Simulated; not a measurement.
## ZnO: the gap under strain

ZnO, P6_3mc, a = 3.235 Å, c = 5.212 Å. The program: r2SCAN, PAW, 500 eV, Γ-centred 12×12×6 mesh on 4 atoms, Gaussian smearing 0.02 eV; no spin polarisation. Series: strain along c alone, the other axes held, atoms relaxed; x is the strain in per cent. The gap is sought over the whole zone.

| x (%) | gap y (eV) |
| --- | --- |
| -6.0 | ? |
| -4.0 | 1.340 |
| -2.0 | 1.290 |
| 0.0 | 1.238 |
| 2.0 | 1.181 |
| 4.0 | 1.118 |
| 6.0 | 1.049 |

Task: Fit y = E0 + c1 x + c2 x² to the other rows, give the deformation potential for this strain, and predict the missing gap.

Result: Least squares on the rows shown. y = 1.238 − 0.02773 x − 0.0006205 x². The deformation potential is 100 c1 = -2.77 eV per unit strain. At x = -6.0 the fit asked for gives 1.382 eV. The run gave 1.390 eV, so the fit is 0.008 eV too low, 2.3 % of the span of the series, against an rms of 0.0009 eV on the fitted rows. The row lies outside the fitted range. With a term in x³ added, a fit to the same known rows predicts 1.388 eV, so most of the miss is curvature that the known rows already hold.

Semilocal functionals give gaps under the measured ones; where shallow d states of Zn, Cd, Cu or Ag mix into an O valence top, changes of the gap are off too.

Timing: 14 of the runs behind this (inputs of 4 atoms) needed 20 s to 2 min of wall time each (median 31 s), on one thread of Intel Xeon Platinum 8259CL (Skylake/Cascade Lake). For example: r2SCAN single point, 23 s; r2SCAN relaxation (6 runs), 83 s to 2 min each. Each time covers all that its run computed. The hosts were shared with other jobs. The program was a development build.
